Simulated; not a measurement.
## Does a hole trap itself on F in LuF3?

Level of theory: PBE+U (F 5.5 eV), collinear spin, scalar-relativistic; plane waves to 420 eV (PAW set soft_2), k-mesh 2×2×2.

The relaxed host crystal (Kohn–Sham gap 7.85 eV):

```
CELL_PARAMETERS angstrom
3.96680 0.00000 0.00000
-1.98340 3.43535 0.00000
0.00000 0.00000 4.34304
ATOMIC_POSITIONS crystal
F 0.33333 0.66667 0.59952
F 0.66667 0.33333 0.40048
F 0.00000 0.00000 0.00000
Lu 0.00000 0.00000 0.50000
```

One electron is taken from a supercell of 32 atoms over a uniform background. One run starts the hole on one F atom with its shell distorted, the others start it spread over all F atoms.

```tsv
start	energy over the spread, relaxed state (eV)	moment on the F atom (μB)	largest moment elsewhere (μB)	mean distance to its nearest Lu (Å; 2.331 in the host)
on one atom, shell distorted	0.00	0.01	0.08	2.325
spread, atoms relaxed	0.00	0.01	0.08	2.329
spread, atoms held	0.00	0.01	0.08	2.331
```

The hole doesn't stay on the atom: the run that started there ends spread out, with the energy of the spread state.

Caveats: bands were filled unevenly over the k points at some point of the run; the spread carrier fills a band of a small cell, which overstates trapping; the result hangs on the U chosen (F p shell); only this site and start were tried.

Timing: 8 of the runs behind this took 1.8 s to 4.3 min of wall time each (median 14 s), on 8 threads of Arm Neoverse V2. For example: PBE+U cell relaxation (2 runs, 4 atoms), 2.2 to 4 s each; PBE+U relaxation (2 runs, 32 atoms), 32 s to 4.3 min each. Each time covers all that its run computed. The machines were shared with other jobs. The program was a development build.
